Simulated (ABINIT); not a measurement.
# TaW (P1) in ABINIT: reference runs

Aim: a first look at TaW with PBE, on the cell as given.

Program: ABINIT 10.8.3 (patched build). These are calculated values, not measurements. Logs are shortened: lines on timing, memory, paths and dates and some standing lists are left out, and cuts for length are marked. The log counts tension as positive stress, the text compression.

### 1 The crystal as given

The typed cell holds 2 atoms: a = 2.816 Å, b = 2.816 Å, c = 4.521 Å, α = 90.00°, β = 90.00°, γ = 110.04°.

The cell comes from a database or a generator and needn't be the stable form of this composition.

### 2 Single point, PBE

Input file run.abi:

```
# Pseudopotentials
pp_dirpath "./"
pseudos "Ta.GGA_PBE-JTH.xml, W.GGA_PBE-JTH.xml"

# Structure
structure "poscar:POSCAR"
natom 2
chkprim 0
chksymtnons 0
tolsym 1.0e-6

# Plane-wave basis
ecut 19.0
pawecutdg 38.0
pawxcdev 0

# k points
kptopt 1
ngkpt 10 10 6
nshiftk 1
shiftk 0.0 0.0 0.0

# Exchange and correlation
ixc 11

# Bands and occupations
nband 18
occopt 3
tsmear 0.05 eV

# SCF cycle
nstep 100
tolvrs 1.0e-9

# Output
iomode 3
prtwf 0
prtden 0
prteig 0
prtebands 0
enunit 1
```

Input file POSCAR:

```
TaW
1.0
    1.6141287900     -2.3070255000      0.0000000000
    1.6141287900      2.3070255000      0.0000000000
    0.0000000000      0.0000000000      4.5213984100
Ta W
1 1
Direct
    0.0849310900      0.9834073800      0.9925515100  Ta
    0.4150689100      0.5165926200      0.5074484900  W
```

Potentials or basis: JTH PAW PBE v2.0.

Started as:

```
abinit run.abi > log 2>&1
```

run.abo:

```text
.Version 10.8.3 of ABINIT
 Symmetries : space group P1 (#  1); Bravais aP (primitive triclinic)
================================================================================
 Values of the parameters that define the memory need of the present run
     intxc =       0    ionmov =       0      iscf =      17    lmnmax =      18
     lnmax =       6     mgfft =      36  mpssoang =       3    mqgrid =    3001
     natom =       2  nloc_mem =       2    nspden =       1   nspinor =       1
    nsppol =       1      nsym =       1    n1xccc =       1    ntypat =       2
    occopt =       3   xclevel =       2
       mpw =         912          nfft =       20736          nkpt =         304
 PAW method is used; the additional fine FFT grid is defined by:
   mgfftf=        48    nfftf =     43200
================================================================================
================================================================================

--------------------------------------------------------------------------------
------------- Echo of variables that govern the present computation ------------
--------------------------------------------------------------------------------
 -outvars: echo values of preprocessed input variables --------
            acell      1.0000000000E+00  1.0000000000E+00  1.0000000000E+00 Bohr
              amu      1.80947900E+02  1.83850000E+02
          chkprim           0
      chksymtnons           0
             ecut      1.90000000E+01 Hartree
           enunit           1
                       outvar_i_n : Printing only first  50 k-points.
              ixc          11
                       outvar_i_n : Printing only first  50 k-points.
         kptrlatt       10    0    0      0   10    0      0    0    6
          kptrlen      5.12652282E+01
            natom           2
            nband          18
            ngfft          24      24      36
          ngfftdg          30      30      48
             nkpt         304
            nstep         100
             nsym           1
           ntypat           2
                       prtocc : prtvol=0, do not print more k-points.
           occopt           3
        pawecutdg      3.80000000E+01 Hartree
         pawxcdev           0
           prtden           0
        prtebands           0
           prteig           0
            prtwf           0
            rprim      3.0502613450E+00 -4.3596463605E+00  0.0000000000E+00
                       3.0502613450E+00  4.3596463605E+00  0.0000000000E+00
                       0.0000000000E+00  0.0000000000E+00  8.5442047010E+00
          spgroup           1
           tolsym      1.00000000E-06
           tolvrs      1.00000000E-09
           tsmear      1.83746611E-03 Hartree
            typat      1  2
           useylm           1
                       outvars : Printing only first  50 k-points.
           xangst      1.7244358819E+00  2.0728077122E+00  4.4877208192E+00
                       1.5038216981E+00  2.3421778782E-01  2.2943767958E+00
            xcart      3.2587115385E+00  3.9170388877E+00  8.4805632777E+00
                       2.8418111516E+00  4.4260747280E-01  4.3357437738E+00
             xred      8.4931090000E-02  9.8340738000E-01  9.9255151000E-01
                       4.1506891000E-01  5.1659262000E-01  5.0744849000E-01
            znucl       73.00000   74.00000

================================================================================

 chkinp: Checking input parameters for consistency.

================================================================================
== DATASET  1 ==================================================================

--- !DatasetInfo
iteration_state: {dtset: 1, }
dimensions: {natom: 2, nkpt: 304, mband: 18, nsppol: 1, nspinor: 1, nspden: 1, mpw: 912, }
cutoff_energies: {ecut:  19.0, pawecutdg:  38.0, }
electrons: {nelect:   2.70000000E+01, charge:   0.00000000E+00, occopt:   3.00000000E+00, tsmear:   1.83746611E-03, }
meta: {optdriver: 0, ionmov: 0, optcell: 0, iscf: 17, paral_kgb: 0, }
...

 Exchange-correlation functional for the present dataset will be:
  GGA: Perdew-Burke-Ernzerhof functional - ixc=11
  J.P.Perdew, K.Burke, M.Ernzerhof, PRL 77, 3865 (1996)

 Real(R)+Recip(G) space primitive vectors, cartesian coordinates (Bohr,Bohr^-1):
 R(1)=  3.0502613 -4.3596464  0.0000000  G(1)=  0.1639204 -0.1146882  0.0000000
 R(2)=  3.0502613  4.3596464  0.0000000  G(2)=  0.1639204  0.1146882  0.0000000
 R(3)=  0.0000000  0.0000000  8.5442047  G(3)=  0.0000000  0.0000000  0.1170384
 Unit cell volume ucvol=  2.2724271E+02 bohr^3
 Angles (23,13,12)=  9.00000000E+01  9.00000000E+01  1.10042268E+02 degrees

 Coarse grid specifications (used for wave-functions):

 getcut: wavevector=  0.0000  0.0000  0.0000  ngfft=  24  24  36
         ecut(hartree)=     19.000   => boxcut(ratio)=   2.14728

 Fine grid specifications (used for densities):

 getcut: wavevector=  0.0000  0.0000  0.0000  ngfft=  30  30  48
         ecut(hartree)=     38.000   => boxcut(ratio)=   2.02448

--- Pseudopotential description ------------------------------------------------
- pspini: atom type   1  psp file is ./Ta.GGA_PBE-JTH.xml
 Pseudopotential format is: paw10
 basis_size (lnmax)=  6 (lmn_size= 18), orbitals=   0   0   1   1   2   2
 Spheres core radius: rc_sph= 2.41973345
 Shapefunction is SIN type: shapef(r)=[sin(pi*r/rshp)/(pi*r/rshp)]**2
 Radius for shape functions =  2.11065461
 Compensation charge density is not taken into account in XC energy/potential

- pspini: atom type   2  psp file is ./W.GGA_PBE-JTH.xml
 Pseudopotential format is: paw10
 basis_size (lnmax)=  6 (lmn_size= 18), orbitals=   0   0   1   1   2   2
 Spheres core radius: rc_sph= 2.41188978
 Shapefunction is BESSEL type: shapef(r,l)=aa(1,l)*jl(q(1,l)*r)+aa(2,l)*jl(q(2,l)*r)
 Radius for shape functions =  2.10354610
 Compensation charge density is not taken into account in XC energy/potential

   3.34750511E+03                                ecore*ucvol(ha*bohr**3)
--------------------------------------------------------------------------------

================================================================================

--- !BeginCycle
iteration_state: {dtset: 1, }
solver: {iscf: 17, nstep: 100, nline: 4, wfoptalg: 10, }
tolerances: {tolvrs: 1.00E-09, }
...

     iter   Etot(hartree)      deltaE(h)  residm     nres2
 ETOT  1  -123.51208492137    -1.235E+02 1.142E+01 6.301E+00
 ETOT  2  -128.02464310104    -4.513E+00 1.365E-01 6.906E+00
 ETOT  3  -127.99305862860     3.158E-02 6.332E-02 2.004E+00
 ETOT  4  -127.98210781782     1.095E-02 3.094E-02 3.167E-01
 ETOT  5  -127.98104188097     1.066E-03 1.578E-02 1.683E-02
 ETOT  6  -127.98117389701    -1.320E-04 8.393E-03 1.941E-03
 ETOT  7  -127.98117138708     2.510E-06 4.693E-03 7.342E-05
 ETOT  8  -127.98117213652    -7.494E-07 6.064E-03 1.309E-05
 ETOT  9  -127.98117212967     6.849E-09 2.497E-03 6.249E-07
 ETOT 10  -127.98117212853     1.145E-09 4.604E-03 1.313E-08
 ETOT 11  -127.98117212883    -3.007E-10 1.272E-03 1.104E-09
 ETOT 12  -127.98117212883    -5.173E-12 2.956E-03 5.528E-11

 At SCF step   12       nres2   =  5.53E-11 < tolvrs=  1.00E-09 =>converged.

 Cartesian components of stress tensor (hartree/bohr^3)
  sigma(1 1)= -2.55145461E-04  sigma(3 2)= -6.10849784E-05
  sigma(2 2)=  4.24243865E-05  sigma(3 1)=  1.08224991E-05
  sigma(3 3)= -6.96511468E-04  sigma(2 1)= -1.50417934E-04

--- !ResultsGS
iteration_state: {dtset: 1, }
comment   : Summary of ground state results
lattice_vectors:
- [  3.0502613,  -4.3596464,   0.0000000, ]
- [  3.0502613,   4.3596464,   0.0000000, ]
- [  0.0000000,   0.0000000,   8.5442047, ]
lattice_lengths: [   5.32077,    5.32077,    8.54420, ]
lattice_angles: [ 90.000,  90.000, 110.042, ] # degrees, (23, 13, 12)
lattice_volume:   2.2724271E+02
convergence: {deltae: -5.173E-12, res2:  5.528E-11, residm:  2.956E-03, diffor: null, }
etotal    :  -1.27981172E+02
entropy   :   0.00000000E+00
fermie    :   1.90791903E-01
cartesian_stress_tensor: # hartree/bohr^3
- [ -2.55145461E-04,  -1.50417934E-04,   1.08224991E-05, ]
- [ -1.50417934E-04,   4.24243865E-05,  -6.10849784E-05, ]
- [  1.08224991E-05,  -6.10849784E-05,  -6.96511468E-04, ]
pressure_GPa:   8.9168E+00
xred      :
- [  8.4931E-02,   9.8341E-01,   9.9255E-01, Ta]
- [  4.1507E-01,   5.1659E-01,   5.0745E-01,  W]
cartesian_forces: # hartree/bohr
- [ -2.06185946E-02,   3.12292872E-02,   1.98124119E-02, ]
- [  2.06185946E-02,  -3.12292872E-02,  -1.98124119E-02, ]
force_length_stats: {min:   4.23429627E-02, max:   4.23429627E-02, mean:   4.23429627E-02, }
...

 Integrated electronic density in atomic spheres:
 ------------------------------------------------
 Atom  Sphere_radius  Integrated_density
    1        2.41973         10.72388144
    2        2.41189         11.71991848

================================================================================

 ----iterations are completed or convergence reached----

 Mean square residual over all n,k,spin=   33.625E-07; max=  29.555E-04
 reduced coordinates (array xred) for    2 atoms
       0.084931090000      0.983407380000      0.992551510000
       0.415068910000      0.516592620000      0.507448490000
 rms dE/dt=  1.5667E-01; max dE/dt=  1.9905E-01; dE/dt below (all hartree)
    1       0.199045278589     -0.073247163593     -0.169439784887
    2      -0.199036222022      0.073265928489      0.169122821112

 cartesian coordinates (angstrom) at end:
    1      1.72443588189155     2.07280771217539     4.48772081915710
    2      1.50382169810845     0.23421778782460     2.29437679584290

 cartesian forces (hartree/bohr) at end:
    1     -0.02061859461143     0.03122928717503     0.01981241191232
    2      0.02061859461143    -0.03122928717503    -0.01981241191232
 frms,max,avg= 2.4446721E-02 3.1229287E-02  -2.280E-06 -5.567E-07  1.855E-05 h/b

 cartesian forces (eV/Angstrom) at end:
    1     -1.06025076409478     1.60587451344093     1.01879518291492
    2      1.06025076409478    -1.60587451344093    -1.01879518291492
 frms,max,avg= 1.2571009E+00 1.6058745E+00  -1.173E-04 -2.863E-05  9.538E-04 e/A
 length scales=  1.000000000000  1.000000000000  1.000000000000 bohr
              =  0.529177210544  0.529177210544  0.529177210544 angstroms
 Fermi (or HOMO) energy (eV) =   5.19171   Average Vxc (eV)= -12.92031
 Eigenvalues (   eV  ) for nkpt= 304  k points:
 kpt#   1, nband= 18, wtk=  0.00167, kpt=  0.0000  0.0000  0.0000 (reduced coord)
 -68.47227  -62.13043  -32.81986  -32.41408  -32.24300  -28.62226  -28.26095  -28.04812
  -3.53895   -0.04317    2.87287    4.56096    5.33131    5.57502    6.67169    7.25725
   7.53008    8.54110
 prteigrs : prtvol=0 or 1, do not print more k-points.

--- !EnergyTerms
iteration_state     : {dtset: 1, }
comment             : Components of total free energy in Hartree
kinetic             :  1.28979502302368E+01
hartree             :  1.82360727645197E+01
xc                  : -1.58443218577830E+01
Ewald energy        : -1.08510619948393E+02
psp_core            :  1.47309682886481E+01
local_psp           : -3.66803953595290E+01
PAW spherical_terms : -1.28102765150530E+01
internal            : -1.27980622397353E+02
'-kT*entropy'       : -5.46468503862933E-04
total_energy        : -1.27981168865857E+02
total_energy_eV     : -3.48254501822096E+03
...

--- !EnergyTermsDC
iteration_state     : {dtset: 1, }
comment             : '"Double-counting" decomposition of free energy'
band_energy         : -2.21079834365588E+01
Ewald energy        : -1.08510619948393E+02
psp_core            :  1.47309682886481E+01
xc_dc               : -2.57999209844812E+01
PAW spherical_terms :  1.37069304204570E+01
internal            : -1.27980625660328E+02
'-kT*entropy'       : -5.46468503862933E-04
total_energy_dc     : -1.27981172128832E+02
total_energy_dc_eV  : -3.48254510701102E+03
...

--- !EnergyTermsWithPAWCore
iteration_state     : {dtset: 1, }
comment             : 'Components of total free energy, including PAW core contributions'
Total energy        : -3.17478259910259E+04
Total energy DC     : -3.17478259942889E+04
Total energy (eV)   : -8.63902355512000E+05
Total energy DC (eV): -8.63902355600790E+05
...

 Cartesian components of stress tensor (hartree/bohr^3)
  sigma(1 1)= -2.55145461E-04  sigma(3 2)= -6.10849784E-05
  sigma(2 2)=  4.24243865E-05  sigma(3 1)=  1.08224991E-05
  sigma(3 3)= -6.96511468E-04  sigma(2 1)= -1.50417934E-04

-Cartesian components of stress tensor (GPa)         [Pressure=  8.9168E+00 GPa]
- sigma(1 1)= -7.50663863E+00  sigma(3 2)= -1.79718211E+00
- sigma(2 2)=  1.24816854E+00  sigma(3 1)=  3.18408916E-01
- sigma(3 3)= -2.04920749E+01  sigma(2 1)= -4.42544842E+00

== END DATASET(S) ==============================================================
================================================================================

 -outvars: echo values of variables after computation  --------
            acell      1.0000000000E+00  1.0000000000E+00  1.0000000000E+00 Bohr
           etotal     -1.2798117213E+02
            fcart     -2.0618594611E-02  3.1229287175E-02  1.9812411912E-02
                       2.0618594611E-02 -3.1229287175E-02 -1.9812411912E-02
            rprim      3.0502613450E+00 -4.3596463605E+00  0.0000000000E+00
                       3.0502613450E+00  4.3596463605E+00  0.0000000000E+00
                       0.0000000000E+00  0.0000000000E+00  8.5442047010E+00
           strten     -2.5514546109E-04  4.2424386520E-05 -6.9651146823E-04
                      -6.1084978434E-05  1.0822499085E-05 -1.5041793435E-04
           xangst      1.7244358819E+00  2.0728077122E+00  4.4877208192E+00
                       1.5038216981E+00  2.3421778782E-01  2.2943767958E+00
             xred      8.4931090000E-02  9.8340738000E-01  9.9255151000E-01
                       4.1506891000E-01  5.1659262000E-01  5.0744849000E-01
 Calculation completed.
```

It took 2.3 min on 1 thread of Arm Neoverse V2, shared host; peak memory 0.25 GiB.

Results:

```yaml
Free_energy: -3482.5451 eV
Pressure: 8.9 GPa
Largest_force: 2.177 eV/Å
Band_gap_on_the_k_mesh: none (metal or under the smearing width)
Valence_electrons_inside_the_program's_atomic_spheres: Ta 10.72; W 11.72
```

Forces in eV/Å, atoms in the order of the input:
```
Ta  -1.060  1.606  1.019
W    1.060 -1.606 -1.019
```

Caveat: forces of over 1 eV/Å show positions far from the minimum, so gaps and moduli don't describe the material at rest. The run has no spin-orbit coupling, so splittings on Ta, W are missing.
